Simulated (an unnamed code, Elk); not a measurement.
# Where the states of W lie

```cif
data_structure
_symmetry_space_group_name_H-M 'P 1'
_symmetry_Int_Tables_number 1
_cell_length_a 2.7666
_cell_length_b 2.7666
_cell_length_c 2.7666
_cell_angle_alpha 109.471
_cell_angle_beta 109.471
_cell_angle_gamma 109.471
_cell_volume 16.30
loop_
_atom_site_label
_atom_site_type_symbol
_atom_site_fract_x
_atom_site_fract_y
_atom_site_fract_z
_atom_site_occupancy
W1 W 0.00000 0.00000 0.00000 1
```

The runs use the primitive cell with vectors (-1.597, 1.597, 1.597), (1.597, -1.597, 1.597), (1.597, 1.597, -1.597) Å, to which the k mesh refers.

Structure: COD 9006499, as refined from experiment and not relaxed. It was measured hot, at 2171 K.

Spin–orbit coupling is left out, though it moves levels of the heavy atoms by tenths of an eV or more.

Level of theory: Elk 11.2.3 with local patches, DFT, PBE, all-electron APW+lo, Dirac cores, scalar-relativistic bands.

Sampling and basis: a Γ-centred 13×13×13 k mesh, Fermi–Dirac smearing of 0.0816 eV, R·Kmax = 8 on the mean sphere radius, lmax = 10, no spin polarisation; the unnamed code's LAPW agrees with Elk's plain run of this crystal in finding no gap (where the two part, Elk's levels and gaps are left out).

States per eV and cell, averaged over 0.6 eV, from -9.6 to 5.9 eV, with energies (bin centres) from the Fermi level; empty bins are left out. The partial columns, the largest 5 alone, are parts inside the muffin-tin spheres by angular momentum, or the part between the spheres (interstitial), summed over atoms of an element.

| E (eV) | total | W d | interstitial | W p | W s | W f |
| --- | --- | --- | --- | --- | --- | --- |
| -9.4 | 0.01 | 0.00 | 0.01 | 0.00 | 0.00 | 0.00 |
| -8.8 | 0.05 | 0.00 | 0.03 | 0.00 | 0.02 | 0.00 |
| -8.2 | 0.07 | 0.00 | 0.04 | 0.00 | 0.03 | 0.00 |
| -7.6 | 0.10 | 0.00 | 0.06 | 0.01 | 0.04 | 0.00 |
| -7.1 | 0.15 | 0.01 | 0.08 | 0.01 | 0.05 | 0.00 |
| -6.5 | 0.23 | 0.03 | 0.12 | 0.01 | 0.07 | 0.00 |
| -5.9 | 0.56 | 0.16 | 0.26 | 0.02 | 0.11 | 0.00 |
| -5.3 | 0.79 | 0.30 | 0.35 | 0.03 | 0.11 | 0.00 |
| -4.8 | 1.08 | 0.50 | 0.45 | 0.04 | 0.09 | 0.00 |
| -4.2 | 0.66 | 0.33 | 0.26 | 0.03 | 0.03 | 0.00 |
| -3.6 | 0.74 | 0.45 | 0.25 | 0.03 | 0.00 | 0.00 |
| -3.0 | 1.68 | 1.06 | 0.53 | 0.07 | 0.01 | 0.01 |
| -2.4 | 1.17 | 0.69 | 0.38 | 0.07 | 0.01 | 0.01 |
| -1.9 | 1.66 | 0.95 | 0.55 | 0.13 | 0.02 | 0.02 |
| -1.3 | 0.79 | 0.44 | 0.26 | 0.07 | 0.01 | 0.01 |
| -0.7 | 0.36 | 0.18 | 0.13 | 0.04 | 0.01 | 0.00 |
| -0.1 | 0.37 | 0.23 | 0.10 | 0.02 | 0.00 | 0.01 |
| 0.5 | 0.64 | 0.46 | 0.14 | 0.02 | 0.01 | 0.01 |
| 1.0 | 0.92 | 0.68 | 0.19 | 0.02 | 0.01 | 0.02 |
| 1.6 | 1.13 | 0.89 | 0.20 | 0.02 | 0.01 | 0.02 |
| 2.2 | 1.20 | 0.97 | 0.18 | 0.02 | 0.01 | 0.01 |
| 2.8 | 1.62 | 1.37 | 0.20 | 0.02 | 0.02 | 0.01 |
| 3.3 | 1.35 | 1.09 | 0.18 | 0.03 | 0.03 | 0.01 |
| 3.9 | 0.68 | 0.51 | 0.11 | 0.03 | 0.02 | 0.01 |
| 4.5 | 0.50 | 0.38 | 0.08 | 0.03 | 0.01 | 0.01 |
| 5.1 | 0.33 | 0.24 | 0.05 | 0.02 | 0.01 | 0.00 |
| 5.7 | 0.34 | 0.24 | 0.05 | 0.02 | 0.01 | 0.00 |

Problem. Which of the resolved shells contributes most within 0.3 eV of the Fermi level?

Solution. W d, with 67 % of all states there; W p follows with 5 %.

Problem. Where is the centre of the filled W d states between -15 eV and the top of the filled states?

Solution. -2.96 eV from the Fermi level.

Wall-clock: unnamed code, 15 s, on one thread (processor not recorded). The unnamed code was a development build.
